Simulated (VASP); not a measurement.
# TiRu (Pm-3m) in VASP: single point with PBE

Aim: the single point of TiRu with PBE.

Program: VASP 6.6.1. These are calculated values, not measurements. Logs are shortened: lines on timing, memory, paths and dates and some standing lists are left out, and cuts for length are marked.

## (1) Starting point

It takes space group Pm-3m (No. 221, cubic). Conventional cell: a = 3.067 Å, b = 3.067 Å, c = 3.067 Å, α = 90.00°, β = 90.00°, γ = 90.00°. Ti (site symmetry m-3m) has 8 Ru at 2.66 Å as nearest neighbours. Ru (site symmetry m-3m) has 8 Ti at 2.66 Å as nearest neighbours.

## (2) Single point, PBE

File INCAR:

```
PREC     = Accurate       # precision mode
ENCUT    = 520            # plane-wave cutoff, eV
EDIFF    = 1E-6           # SCF threshold, eV
ISMEAR   = 0              # smearing method
SIGMA    = 0.15           # smearing width, eV
LREAL    = False          # projectors in reciprocal space
LASPH    = True           # aspherical terms in the spheres
NELM     = 80             # most SCF steps
ALGO     = Fast           # electronic algorithm
ISIF     = 2              # what is computed and relaxed
LWAVE    = False          # write WAVECAR
LCHARG   = False          # write CHGCAR
GGA      = PE             # functional
NBANDS   = 20             # bands
```

File KPOINTS:

```
regular mesh
0
Gamma
  18 18 18
```

File POSCAR:

```
TiRu
1.0
    3.0670000000      0.0000000000      0.0000000000
    0.0000000000      3.0670000000      0.0000000000
    0.0000000000      0.0000000000      3.0670000000
Ti Ru
1 1
Direct
    0.5000000000      0.5000000000      0.5000000000
    0.0000000000      0.0000000000      0.0000000000
```

Potentials or basis: VASP PAW PBE potentials, release 64 (Ti_sv, Ru_pv).

On the command line:

```
$ cat potpaw_PBE.64/Ti_sv/POTCAR potpaw_PBE.64/Ru_pv/POTCAR > POTCAR
$ mpirun -np 1 vasp_std > vasp.out
```

OUTCAR:

```text
PREC = Accurate
   ENCUT = 520
   EDIFF = 1E-6
   ISMEAR = 0
   LREAL = False
   LASPH = True
   NELM = 80
   ISIF = 2
   GGA = PE

 ion  position               nearest neighbor table
   1  0.500  0.500  0.500-   2 2.66   2 2.66   2 2.66   2 2.66   2 2.66   2 2.66   2 2.66   2 2.66

   2  0.000  0.000  0.000-   1 2.66   1 2.66   1 2.66   1 2.66   1 2.66   1 2.66   1 2.66   1 2.66

  LATTYP: Found a simple cubic cell.
 ALAT       =     3.0670000000

  Lattice vectors:

 A1 = (   3.0670000000,   0.0000000000,   0.0000000000)
 A2 = (   0.0000000000,   3.0670000000,   0.0000000000)
 A3 = (   0.0000000000,   0.0000000000,   3.0670000000)

Analysis of symmetry for initial positions (statically):
=====================================================================
 Subroutine PRICEL returns:
 Original cell was already a primitive cell.

 Routine SETGRP: Setting up the symmetry group for a
 simple cubic supercell.

 Subroutine GETGRP returns: Found 48 space group operations
 (whereof 48 operations were pure point group operations)
 out of a pool of 48 trial point group operations.

The static configuration has the point symmetry O_h .

Analysis of symmetry for dynamics (positions and initial velocities):
=====================================================================
 Subroutine PRICEL returns:
 Original cell was already a primitive cell.

 Routine SETGRP: Setting up the symmetry group for a
 simple cubic supercell.

 Subroutine GETGRP returns: Found 48 space group operations
 (whereof 48 operations were pure point group operations)
 out of a pool of 48 trial point group operations.

The dynamic configuration has the point symmetry O_h .

 Subroutine INISYM returns: Found 48 space group operations
 (whereof 48 operations are pure point group operations),
 and found     1 'primitive' translations

----------------------------------------------------------------------------------------

                                     Primitive cell

  volume of cell :      28.8497

  direct lattice vectors                    reciprocal lattice vectors
     3.067000000  0.000000000  0.000000000     0.326051516  0.000000000  0.000000000
     0.000000000  3.067000000  0.000000000     0.000000000  0.326051516  0.000000000
     0.000000000  0.000000000  3.067000000     0.000000000  0.000000000  0.326051516

  length of vectors
     3.067000000  3.067000000  3.067000000     0.326051516  0.326051516  0.326051516

  position of ions in fractional coordinates (direct lattice)
     0.500000000  0.500000000  0.500000000
     0.000000000  0.000000000  0.000000000

  ion indices of the primitive-cell ions
   primitive index   ion index
                 1           1
                 2           2

----------------------------------------------------------------------------------------

 KPOINTS: regular mesh

Automatic generation of k-mesh.
 Grid dimensions read from file:
 generate k-points for:   18   18   18

 Generating k-lattice:

  Cartesian coordinates                     Fractional coordinates (reciprocal lattice)
     0.018113973  0.000000000  0.000000000     0.055555556  0.000000000  0.000000000
     0.000000000  0.018113973  0.000000000     0.000000000  0.055555556  0.000000000
     0.000000000  0.000000000  0.018113973     0.000000000  0.000000000  0.055555556

  Length of vectors
     0.018113973  0.018113973  0.018113973

  Shift w.r.t. Gamma in fractional coordinates (k-lattice)
     0.000000000  0.000000000  0.000000000

 Subroutine IBZKPT returns following result:
 ===========================================

 Found    220 irreducible k-points:

 Following reciprocal coordinates:
            Coordinates               Weight
  0.000000  0.000000  0.000000      1.000000
  0.055556  0.000000  0.000000      6.000000
  0.111111  0.000000  0.000000      6.000000
  0.166667  0.000000  0.000000      6.000000
  0.222222  0.000000  0.000000      6.000000
  0.277778  0.000000  0.000000      6.000000
[... 16 lines left out ...]
  0.277778  0.111111  0.000000     24.000000
  0.333333  0.111111  0.000000     24.000000
 [... further k-points ...]
   k-points           NKPTS =    220   k-points in BZ     NKDIM =    220   number of bands    NBANDS=     20
   number of dos      NEDOS =    301   number of ions     NIONS =      2
   total plane-waves  NPLWV =  13824
   dimension x,y,z NGX =    24 NGY =   24 NGZ =   24
   dimension x,y,z NGXF=    48 NGYF=   48 NGZF=   48
   ions per type =               1   1
   NGX,Y,Z   is equivalent  to a cutoff of  13.01, 13.01, 13.01 a.u.
   NGXF,Y,Z  is equivalent  to a cutoff of  26.02, 26.02, 26.02 a.u.
 SYSTEM =  unknown system
   PREC   = accura    normal or accurate (medium, high low for compatibility)
   ISTART =      0    job   : 0-new  1-cont  2-samecut
   ICHARG =      2    charge: 1-file 2-atom 10-const
   ISPIN  =      1    spin polarized calculation?
   LNONCOLLINEAR =      F non collinear calculations
   LSORBIT =      F    spin-orbit coupling
   LASPH  =      T    aspherical Exc in radial PAW
   ENCUT  =  520.0 eV  38.22 Ry    6.18 a.u.   5.70  5.70  5.70*2*pi/ulx,y,z
   NELM   =     80;   NELMIN=  2; NELMDL= -5     # of ELM steps
   EDIFF  = 0.1E-05   stopping-criterion for ELM
   LREAL  =      F    real-space projection
   EDIFFG = 0.1E-04   stopping-criterion for IOM
   NSW    =      0    number of steps for IOM
   IBRION =     -1    ionic relax: 0-MD 1-quasi-New 2-CG
   NFREE  =      0    steps in history (QN), initial steepest desc. (CG)
   ISIF   =      2    stress and relaxation
   ISYM   =      2    0-nonsym 1-usesym 2-fastsym
   POTIM  = 0.5000    time-step for ionic-motion
   TEBEG  =    0.0;   TEEND  =   0.0 temperature during run
   PSTRESS=    0.0 pullay stress
   NELECT =      26.0000    total number of electrons
   NUPDOWN=      -1.0000    fix difference up-down
   EMIN   =  10.00;   EMAX   =-10.00  energy-range for DOS
   EFERMI =   0.00;   METHOD = LEGACY
   ISMEAR =     0;   SIGMA  =   0.15  broadening in eV -4-tet -1-fermi 0-gaus
   EFERMI_NEDOS =   21; number of points for ismear=-14 and -15
   IALGO  =     68    algorithm
   IMIX   =      4    mixing-type and parameters
     AMIX     =   0.40;   BMIX     =  1.00
     AMIX_MAG =   1.60;   BMIX_MAG =  1.00
  volume/ion in A,a.u.               =      14.42        97.34
  Fermi-wavevector in a.u.,A,eV,Ry     =   1.581317  2.988255 34.022215  2.500562
  Thomas-Fermi vector in A             =   2.681411
   LORBIT       =      0    0 simple, 1 ext, 2 COOP (PROOUT), +10 PAW based schemes
   GGA     = PE    functional components
   LHFCALC =     F    Hartree Fock is set to
   AEXX    =    0.0000 exact exchange contribution
   IVDW    =     0    specifies the selected vdW correction
   LEPSILON=     F    determine dielectric tensor
   LRPA    =     F    only Hartree local field effects (RPA)
 non-spin polarized calculation
 RMM-DIIS sequential band-by-band and
 Gauss-broadening in eV      SIGMA  =   0.15
  energy-cutoff  :      520.00
  volume of cell :       28.85
 maximum number of plane-waves:       804
 NGX is ok and might be reduce to    24
   NGX = 11   NGY = 11   NGZ = 11

 number of electron      26.0000015 magnetization

 Free energy of the ion-electron system (eV)
  ---------------------------------------------------
  ext. energy  EPLUGINS =         0.00000000
  ---------------------------------------------------
  free energy    TOTEN  =       -18.56636216 eV

  energy without entropy =      -18.56074414  energy(sigma->0) =      -18.56355315

 E-fermi :  11.2613     XC(G=0): -13.0849

 val. band max:       11.2467721377   @ k =   0.5000   0.1111   0.1111
 cond. band min:      11.2836803033   @ k =   0.3333   0.0556   0.0556
 fundamental gap:      0.0369081656
 Fermi energy:        11.2613495815

 k-point     1 :       0.0000    0.0000    0.0000
  band No.  band energies     occupation
      1     -45.9438      2.00000
      2     -31.4136      2.00000
      3     -31.4136      2.00000
      4     -31.4136      2.00000
      5     -22.0577      2.00000
      6     -22.0577      2.00000
[... 12 lines left out ...]
     19      20.6233      0.00000
     20      20.6234      0.00000

 k-point     2 :       0.0556    0.0000    0.0000
  band No.  band energies     occupation
      1     -45.9433      2.00000
      2     -31.4177      2.00000
      3     -31.4130      2.00000
      4     -31.4130      2.00000
      5     -22.0654      2.00000
      6     -22.0578      2.00000
[... 12 lines left out ...]
     19      20.3838      0.00000
     20      20.8143      0.00000

 k-point     3 :       0.1111    0.0000    0.0000
  band No.  band energies     occupation
      1     -45.9417      2.00000
      2     -31.4295      2.00000
      3     -31.4112      2.00000
      4     -31.4112      2.00000
      5     -22.0875      2.00000
      6     -22.0581      2.00000
[... 12 lines left out ...]
     19      19.7330      0.00000
     20      21.3443      0.00000

 k-point     4 :       0.1667    0.0000    0.0000
  band No.  band energies     occupation
      1     -45.9393      2.00000
      2     -31.4475      2.00000
      3     -31.4084      2.00000
      4     -31.4084      2.00000
      5     -22.1211      2.00000
      6     -22.0585      2.00000
[... 12 lines left out ...]
     19      18.8464      0.00000
     20      22.1249      0.00000

 k-point     5 :       0.2222    0.0000    0.0000
  band No.  band energies     occupation
      1     -45.9364      2.00000
      2     -31.4696      2.00000
      3     -31.4051      2.00000
      4     -31.4051      2.00000
      5     -22.1622      2.00000
      6     -22.0591      2.00000
[... 12 lines left out ...]
     19      17.8657      0.00000
     20      23.0749      0.00000

 k-point     6 :       0.2778    0.0000    0.0000
  band No.  band energies     occupation
      1     -45.9333      2.00000
      2     -31.4930      2.00000
      3     -31.4015      2.00000
      4     -31.4015      2.00000
      5     -22.2057      2.00000
      6     -22.0597      2.00000
[... 12 lines left out ...]
     19      16.8973      0.00000
     20      22.5210      0.00000

 k-point     7 :       0.3333    0.0000    0.0000
  band No.  band energies     occupation
      1     -45.9303      2.00000
      2     -31.5149      2.00000
      3     -31.3982      2.00000
      4     -31.3982      2.00000
      5     -22.2462      2.00000
      6     -22.0602      2.00000
[... 12 lines left out ...]
     19      16.0333      0.00000
     20      22.1657      0.00000
[... 277 lines left out ...]
 k-point    20 :       0.1111    0.1111    0.0000
  band No.  band energies     occupation
      1     -45.9395      2.00000
      2     -31.4306      2.00000
      3     -31.4244      2.00000
      4     -31.4089      2.00000
      5     -22.0941      2.00000
      6     -22.0795      2.00000
[... 12 lines left out ...]
     19      20.0845      0.00000
     20      20.7062      0.00000

 k-point    21 :       0.1667    0.1111    0.0000
  band No.  band energies     occupation
      1     -45.9370      2.00000
      2     -31.4469      2.00000
      3     -31.4245      2.00000
      4     -31.4062      2.00000
      5     -22.1220      2.00000
      6     -22.0834      2.00000
[... 12 lines left out ...]
     19      19.3416      0.00000
     20      21.2206      0.00000

 k-point    22 :       0.2222    0.1111    0.0000
  band No.  band energies     occupation
      1     -45.9340      2.00000
      2     -31.4692      2.00000
      3     -31.4221      2.00000
      4     -31.4030      2.00000
      5     -22.1606      2.00000
      6     -22.0835      2.00000
[... 12 lines left out ...]
     19      18.3298      0.00000
     20      22.0348      0.00000

 k-point    23 :       0.2778    0.1111    0.0000
  band No.  band energies     occupation
      1     -45.9307      2.00000
      2     -31.4930      2.00000
      3     -31.4193      2.00000
      4     -31.3996      2.00000
      5     -22.2019      2.00000
      6     -22.0831      2.00000
[... 12 lines left out ...]
     19      17.3018      0.00000
     20      22.9242      0.00000

 k-point    24 :       0.3333    0.1111    0.0000
  band No.  band energies     occupation
      1     -45.9276      2.00000
      2     -31.5154      2.00000
      3     -31.4167      2.00000
      4     -31.3963      2.00000
      5     -22.2406      2.00000
      6     -22.0827      2.00000
[... 12 lines left out ...]
     19      16.3502      0.00000
     20      23.1766      0.00000

 [... further k-points ...]

------------------------ aborting loop because EDIFF is reached ----------------------------------------

  FORCE on cell =-STRESS in cart. coord.  units (eV):
  Direction    XX          YY          ZZ          XY          YZ          ZX
  --------------------------------------------------------------------------------------
  -------------------------------------------------------------------------------------
  Total        0.5231065      0.5231065      0.5231065     -0.0000000     -0.0000000      0.0000000
  in kB       29.0508861     29.0508861     29.0508861     -0.0000000     -0.0000000      0.0000000
  external PRESSURE =      29.0508861 kB  Pullay stress =       0.0000000 kB

 VOLUME and BASIS-vectors are now :
 -----------------------------------------------------------------------------
  energy-cutoff  :      520.00
  volume of cell :       28.85
      direct lattice vectors                 reciprocal lattice vectors
     3.067000000  0.000000000  0.000000000     0.326051516  0.000000000  0.000000000
     0.000000000  3.067000000  0.000000000     0.000000000  0.326051516  0.000000000
     0.000000000  0.000000000  3.067000000     0.000000000  0.000000000  0.326051516

 POSITION                                       TOTAL-FORCE (eV/Angst)
 -----------------------------------------------------------------------------------
      1.53350      1.53350      1.53350         0.000000      0.000000      0.000000
      0.00000      0.00000      0.00000         0.000000      0.000000      0.000000
 -----------------------------------------------------------------------------------
    total drift:                                0.000000      0.000000     -0.000000

  FREE ENERGIE OF THE ION-ELECTRON SYSTEM (eV)
  ---------------------------------------------------
  free  energy   TOTEN  =       -18.5663621637 eV

  energy  without entropy=      -18.5607441400  energy(sigma->0) =      -18.56355315
```

It took 89 s on 1 thread of Intel Xeon Platinum 8488C (Sapphire Rapids), shared host; peak memory 0.24 GiB.

Results:

- Free energy: -18.5664 eV
- Pressure: 2.9 GPa
- Band gap on the k mesh: none (metal or under the smearing width)
